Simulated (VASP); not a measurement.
# ScAs (Fm-3m) in VASP: single point with PBE

Aim: the single point of ScAs with PBE.

Everything below comes from runs of VASP 6.6.1. Logs are shortened: lines on timing, memory, paths and dates and some standing lists are left out, and cuts for length are marked.

## 1. Starting point

It takes space group Fm-3m (No. 225, cubic). Conventional cell: a = 5.464 Å, b = 5.464 Å, c = 5.464 Å, α = 90.00°, β = 90.00°, γ = 90.00°. Sc (site symmetry m-3m) has 6 As at 2.73 Å as nearest neighbours. Around As (site symmetry m-3m) lie 6 Sc at 2.73 Å.

## 2. Single point, PBE

Contents of INCAR:

```
SYSTEM = ScAs
PREC = Accurate
ENCUT = 520
EDIFF = 1E-6
ISMEAR = -1
SIGMA = 0.02
LREAL = .FALSE.
LASPH = .TRUE.
NELM = 60
ALGO = Normal
ISIF = 2
LWAVE = .FALSE.
LCHARG = .TRUE.
GGA = PE
LELF = .TRUE.
LVHAR = .TRUE.
NBANDS = 15
```

Contents of KPOINTS:

```
regular mesh
0
G
  9 9 9
  0 0 0
```

Contents of POSCAR:

```
ScAs
1.0
    0.0000000000      2.7320000000      2.7320000000
    2.7320000000      0.0000000000      2.7320000000
    2.7320000000      2.7320000000      0.0000000000
Sc As
1 1
Direct
    0.0000000000      0.0000000000      0.0000000000
    0.5000000000      0.5000000000      0.5000000000
```

Potentials or basis: VASP PAW PBE potentials, release 64 (Sc_sv, As).

On the command line:

```bash
> cat potpaw_PBE.64/Sc_sv/POTCAR potpaw_PBE.64/As/POTCAR > POTCAR
> mpirun -np 1 vasp_std > vasp.out
```

OUTCAR:

```text
SYSTEM = ScAs
   PREC = Accurate
   ENCUT = 520
   EDIFF = 1E-6
   ISMEAR = -1
   LREAL = .FALSE.
   LASPH = .TRUE.
   NELM = 60
   ISIF = 2
   GGA = PE

 ion  position               nearest neighbor table
   1  0.000  0.000  0.000-   2 2.73   2 2.73   2 2.73   2 2.73   2 2.73   2 2.73
   2  0.500  0.500  0.500-   1 2.73   1 2.73   1 2.73   1 2.73   1 2.73   1 2.73

  LATTYP: Found a face centered cubic cell.
 ALAT       =     5.4640000000

  Lattice vectors:

 A1 = (   0.0000000000,   2.7320000000,   2.7320000000)
 A2 = (   2.7320000000,   0.0000000000,   2.7320000000)
 A3 = (   2.7320000000,   2.7320000000,   0.0000000000)

Analysis of symmetry for initial positions (statically):
=====================================================================
 Subroutine PRICEL returns:
 Original cell was already a primitive cell.

 Routine SETGRP: Setting up the symmetry group for a
 face centered cubic supercell.

 Subroutine GETGRP returns: Found 48 space group operations
 (whereof 48 operations were pure point group operations)
 out of a pool of 48 trial point group operations.

The static configuration has the point symmetry O_h .

Analysis of symmetry for dynamics (positions and initial velocities):
=====================================================================
 Subroutine PRICEL returns:
 Original cell was already a primitive cell.

 Routine SETGRP: Setting up the symmetry group for a
 face centered cubic supercell.

 Subroutine GETGRP returns: Found 48 space group operations
 (whereof 48 operations were pure point group operations)
 out of a pool of 48 trial point group operations.

The dynamic configuration has the point symmetry O_h .

 Subroutine INISYM returns: Found 48 space group operations
 (whereof 48 operations are pure point group operations),
 and found     1 'primitive' translations

----------------------------------------------------------------------------------------

                                     Primitive cell

  volume of cell :      40.7823

  direct lattice vectors                    reciprocal lattice vectors
     0.000000000  2.732000000  2.732000000    -0.183016105  0.183016105  0.183016105
     2.732000000  0.000000000  2.732000000     0.183016105 -0.183016105  0.183016105
     2.732000000  2.732000000  0.000000000     0.183016105  0.183016105 -0.183016105

  length of vectors
     3.863631452  3.863631452  3.863631452     0.316993193  0.316993193  0.316993193

  position of ions in fractional coordinates (direct lattice)
     0.000000000  0.000000000  0.000000000
     0.500000000  0.500000000  0.500000000

  ion indices of the primitive-cell ions
   primitive index   ion index
                 1           1
                 2           2

----------------------------------------------------------------------------------------

 KPOINTS: regular mesh

Automatic generation of k-mesh.
 Grid dimensions read from file:
 generate k-points for:    9    9    9

 Generating k-lattice:

  Cartesian coordinates                     Fractional coordinates (reciprocal lattice)
    -0.020335123  0.020335123  0.020335123     0.111111111  0.000000000  0.000000000
     0.020335123 -0.020335123  0.020335123     0.000000000  0.111111111  0.000000000
     0.020335123  0.020335123 -0.020335123     0.000000000  0.000000000  0.111111111

  Length of vectors
     0.035221466  0.035221466  0.035221466

  Shift w.r.t. Gamma in fractional coordinates (k-lattice)
     0.000000000  0.000000000  0.000000000

 Subroutine IBZKPT returns following result:
 ===========================================

 Found     35 irreducible k-points:

 Following reciprocal coordinates:
            Coordinates               Weight
  0.000000  0.000000  0.000000      1.000000
  0.111111  0.000000  0.000000      8.000000
  0.222222  0.000000  0.000000      8.000000
  0.333333  0.000000  0.000000      8.000000
  0.444444  0.000000  0.000000      8.000000
  0.111111  0.111111  0.000000      6.000000
[... 16 lines left out ...]
 -0.333333  0.333333  0.000000     12.000000
  0.444444  0.444444  0.000000      6.000000
 [... further k-points ...]
   k-points           NKPTS =     35   k-points in BZ     NKDIM =     35   number of bands    NBANDS=     15
   number of dos      NEDOS =    301   number of ions     NIONS =      2
   total plane-waves  NPLWV =  27000
   dimension x,y,z NGX =    30 NGY =   30 NGZ =   30
   dimension x,y,z NGXF=    60 NGYF=   60 NGZF=   60
   ions per type =               1   1
   NGX,Y,Z   is equivalent  to a cutoff of  12.91, 12.91, 12.91 a.u.
   NGXF,Y,Z  is equivalent  to a cutoff of  25.82, 25.82, 25.82 a.u.
 SYSTEM =  ScAs
   PREC   = accura    normal or accurate (medium, high low for compatibility)
   ISTART =      0    job   : 0-new  1-cont  2-samecut
   ICHARG =      2    charge: 1-file 2-atom 10-const
   ISPIN  =      1    spin polarized calculation?
   LNONCOLLINEAR =      F non collinear calculations
   LSORBIT =      F    spin-orbit coupling
   LASPH  =      T    aspherical Exc in radial PAW
   ENCUT  =  520.0 eV  38.22 Ry    6.18 a.u.   7.18  7.18  7.18*2*pi/ulx,y,z
   NELM   =     60;   NELMIN=  2; NELMDL= -5     # of ELM steps
   EDIFF  = 0.1E-05   stopping-criterion for ELM
   LREAL  =      F    real-space projection
   EDIFFG = 0.1E-04   stopping-criterion for IOM
   NSW    =      0    number of steps for IOM
   IBRION =     -1    ionic relax: 0-MD 1-quasi-New 2-CG
   NFREE  =      0    steps in history (QN), initial steepest desc. (CG)
   ISIF   =      2    stress and relaxation
   ISYM   =      2    0-nonsym 1-usesym 2-fastsym
   POTIM  = 0.5000    time-step for ionic-motion
   TEBEG  =    0.0;   TEEND  =   0.0 temperature during run
   PSTRESS=    0.0 pullay stress
   NELECT =      16.0000    total number of electrons
   NUPDOWN=      -1.0000    fix difference up-down
   EMIN   =  10.00;   EMAX   =-10.00  energy-range for DOS
   EFERMI =   0.00;   METHOD = LEGACY
   ISMEAR =    -1;   SIGMA  =   0.02  broadening in eV -4-tet -1-fermi 0-gaus
   EFERMI_NEDOS =   21; number of points for ismear=-14 and -15
   IALGO  =     38    algorithm
   IMIX   =      4    mixing-type and parameters
     AMIX     =   0.40;   BMIX     =  1.00
     AMIX_MAG =   1.60;   BMIX_MAG =  1.00
  volume/ion in A,a.u.               =      20.39       137.61
  Fermi-wavevector in a.u.,A,eV,Ry     =   1.198462  2.264764 19.542187  1.436310
  Thomas-Fermi vector in A             =   2.334350
   LORBIT       =      0    0 simple, 1 ext, 2 COOP (PROOUT), +10 PAW based schemes
   GGA     = PE    functional components
   LHFCALC =     F    Hartree Fock is set to
   AEXX    =    0.0000 exact exchange contribution
   IVDW    =     0    specifies the selected vdW correction
   LEPSILON=     F    determine dielectric tensor
   LRPA    =     F    only Hartree local field effects (RPA)
 non-spin polarized calculation
  energy-cutoff  :      520.00
  volume of cell :       40.78
 maximum number of plane-waves:      1113
 NGX is ok and might be reduce to    30
   NGX = 15   NGY = 15   NGZ = 15

 number of electron      15.9999996 magnetization

 Free energy of the ion-electron system (eV)
  ---------------------------------------------------
  ext. energy  EPLUGINS =         0.00000000
  ---------------------------------------------------
  free energy    TOTEN  =       -13.66505467 eV

  energy without entropy =      -13.66456539  energy(sigma->0) =      -13.66481003

 E-fermi :   4.9678     XC(G=0): -10.3969

 val. band max:        4.8908401647   @ k =   0.1111   0.0000   0.0000
 cond. band min:       4.9871958207   @ k =   0.1111   0.1111   0.0000
 fundamental gap:      0.0963556560
 Fermi energy:         4.9678063004

 k-point     1 :       0.0000    0.0000    0.0000
  band No.  band energies     occupation
      1     -44.6394      2.00000
      2     -23.2413      2.00000
      3     -23.2413      2.00000
      4     -23.2413      2.00000
      5      -6.7138      2.00000
      6       5.8688      0.00000
      7       5.8688      0.00000
      8       5.8688      0.00000
      9       5.9251      0.00000
     10       5.9251      0.00000
     11       5.9251      0.00000
     12       6.3491      0.00000
     13       6.3491      0.00000
     14       9.9198      0.00000
     15      13.9699      0.00000

 k-point     2 :       0.1111    0.0000    0.0000
  band No.  band energies     occupation
      1     -44.6386      2.00000
      2     -23.2526      2.00000
      3     -23.2422      2.00000
      4     -23.2422      2.00000
      5      -6.5661      2.00000
      6       4.4555      2.00000
      7       4.8908      1.95826
      8       4.8908      1.95826
      9       6.1227      0.00000
     10       6.1227      0.00000
     11       6.5061      0.00000
     12       7.4192      0.00000
     13       7.4192      0.00000
     14      10.7336      0.00000
     15      13.8386      0.00000

 k-point     3 :       0.2222    0.0000    0.0000
  band No.  band energies     occupation
      1     -44.6364      2.00000
      2     -23.2810      2.00000
      3     -23.2444      2.00000
      4     -23.2444      2.00000
      5      -6.1527      2.00000
      6       2.7121      2.00000
      7       3.9821      2.00000
      8       3.9821      2.00000
      9       6.4857      0.00000
     10       6.4857      0.00000
     11       6.7693      0.00000
     12       8.7621      0.00000
     13       8.7621      0.00000
     14      11.4334      0.00000
     15      13.9887      0.00000

 k-point     4 :       0.3333    0.0000    0.0000
  band No.  band energies     occupation
      1     -44.6339      2.00000
      2     -23.3129      2.00000
      3     -23.2469      2.00000
      4     -23.2469      2.00000
      5      -5.5816      2.00000
      6       1.1765      2.00000
      7       3.3492      2.00000
      8       3.3492      2.00000
      9       6.9777      0.00000
     10       6.9777      0.00000
     11       7.1491      0.00000
     12       9.9816      0.00000
     13       9.9816      0.00000
     14      10.4356      0.00000
     15      13.5698      0.00000
[... 307 lines left out ...]
 k-point    22 :      -0.4444    0.3333    0.0000
  band No.  band energies     occupation
      1     -44.6297      2.00000
      2     -23.3115      2.00000
      3     -23.2857      2.00000
      4     -23.2653      2.00000
      5      -5.0473      2.00000
      6       1.3374      2.00000
      7       2.2020      2.00000
      8       3.4688      2.00000
      9       5.8836      0.00000
     10       7.6382      0.00000
     11       7.8578      0.00000
     12       8.2290      0.00000
     13       8.4711      0.00000
     14      10.8921      0.00000
     15      13.7792      0.00000

 k-point    23 :      -0.3333    0.3333    0.0000
  band No.  band energies     occupation
      1     -44.6300      2.00000
      2     -23.3029      2.00000
      3     -23.2976      2.00000
      4     -23.2590      2.00000
      5      -4.9803      2.00000
      6       1.2830      2.00000
      7       1.8062      2.00000
      8       3.1978      2.00000
      9       6.6655      0.00000
     10       7.4069      0.00000
     11       7.9975      0.00000
     12       8.0322      0.00000
     13       9.2588      0.00000
     14      11.1978      0.00000
     15      14.4249      0.00000

 k-point    24 :       0.4444    0.4444    0.0000
  band No.  band energies     occupation
      1     -44.6296      2.00000
      2     -23.3181      2.00000
      3     -23.2723      2.00000
      4     -23.2723      2.00000
      5      -5.1999      2.00000
      6       1.2243      2.00000
      7       3.9953      2.00000
      8       3.9953      2.00000
      9       4.4224      2.00000
     10       6.9840      0.00000
     11       7.8792      0.00000
     12       7.8792      0.00000
     13       8.5649      0.00000
     14       9.4493      0.00000
     15      13.8461      0.00000

 [... further k-points ...]

------------------------ aborting loop because EDIFF is reached ----------------------------------------

  FORCE on cell =-STRESS in cart. coord.  units (eV):
  Direction    XX          YY          ZZ          XY          YZ          ZX
  --------------------------------------------------------------------------------------
  -------------------------------------------------------------------------------------
  Total        0.3158333      0.3158333      0.3158333     -0.0000000     -0.0000000      0.0000000
  in kB       12.4078463     12.4078463     12.4078463     -0.0000000     -0.0000000      0.0000000
  external PRESSURE =      12.4078463 kB  Pullay stress =       0.0000000 kB

 VOLUME and BASIS-vectors are now :
 -----------------------------------------------------------------------------
  energy-cutoff  :      520.00
  volume of cell :       40.78
      direct lattice vectors                 reciprocal lattice vectors
     0.000000000  2.732000000  2.732000000    -0.183016105  0.183016105  0.183016105
     2.732000000  0.000000000  2.732000000     0.183016105 -0.183016105  0.183016105
     2.732000000  2.732000000  0.000000000     0.183016105  0.183016105 -0.183016105

 POSITION                                       TOTAL-FORCE (eV/Angst)
 -----------------------------------------------------------------------------------
      0.00000      0.00000      0.00000         0.000000     -0.000000      0.000000
      2.73200      2.73200      2.73200        -0.000000      0.000000     -0.000000
 -----------------------------------------------------------------------------------
    total drift:                               -0.000000      0.000000      0.000000

  FREE ENERGIE OF THE ION-ELECTRON SYSTEM (eV)
  ---------------------------------------------------
  free  energy   TOTEN  =       -13.6650546677 eV

  energy  without entropy=      -13.6645653861  energy(sigma->0) =      -13.66481003
```

It took 37 s on 1 thread of AMD EPYC 7R43 (Zen 3), shared host; peak memory 0.14 GiB.

What came out:

| Property | Result |
| --- | --- |
| Free energy | -13.6651 eV |
| Pressure | 1.2 GPa |
| Band gap on the k mesh | none (metal or under the smearing width) |
